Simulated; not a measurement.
## Settings and field gradients in NaLi₃H₈N₄

Cell: a computed structure from the Materials Project (it need not be an observed phase).

Space group I-4 (No. 82); a = 5.1168, c = 11.6941 Å.

```csv
site,Wyckoff,site symmetry,x,y,z
Na,2d,-4..,0.5000,0.0000,0.2500
Li2,2a,-4..,0.0000,0.0000,0.0000
Li3,4f,2..,0.5000,0.0000,0.0102
H5,8g,1,0.1678,0.9129,0.6081
H9,8g,1,0.8920,0.2425,0.1679
N,8g,1,0.2642,0.7376,0.6000
```

One atom of each set is listed; the run and its k-mesh use a cell of 16 atoms with edges of 6.88, 6.88, 6.88 Å.

Reference run. Computed with an electronic-structure code: DFT, PBE, plane waves and PAW, scalar-relativistic, 420 eV cutoff, Γ-centred 8×8×8 k-points, Fermi–Dirac smearing 0.02 eV.

It gives V_zz (10²¹ V/m²) N -7.18 (η 0.84), H5 3.69 (η 0.10), Na -1.47 (η 0.00), among others. Each of these runs changes the input as listed (caps on SCF iterations aside):

A. scf.initial_density.chi_scale: not typed → 0.0; scf.n_extra_bands: not typed → 8
B. total_charge: not typed → 1

Problem. How does each run end, and how far do the gradients move?

Solution. 

```json
{"run": "A", "N V_zz (η)": "-7.18 (0.84)", "H5 V_zz (η)": "3.69 (0.10)", "Na V_zz (η)": "-1.47 (0.00)", "largest change of a gradient tensor, all atoms": "0.00", "note": "converged"}
{"run": "B", "N V_zz (η)": "4.66 (0.43)", "H5 V_zz (η)": "3.63 (0.05)", "Na V_zz (η)": "-1.49 (0.00)", "largest change of a gradient tensor, all atoms": "4.06", "note": "converged; cell charge +1 on a uniform background; no gap left; on N the largest value lies along another axis; odd number of electrons without spin polarisation"}
```

Run B moves them most, on N (V_zz from -7.18 to 4.66).

On the reference run: With these PAW files V_zz is typically within 2 to 3 % of all-electron values, but misses above 10 % occur on Li.

Timing: 3 timed runs behind this (inputs of 16 atoms) took 21 to 27 s of wall time each, on one thread of AMD EPYC 9R45 (Zen 5). Launch command: `dft run input.yaml --threads 1 --pin off --max-ram 2560MiB --backend cpu --events-out ev --progress --plain --runs-dir out`. The hosts were shared, and the program was a development build.
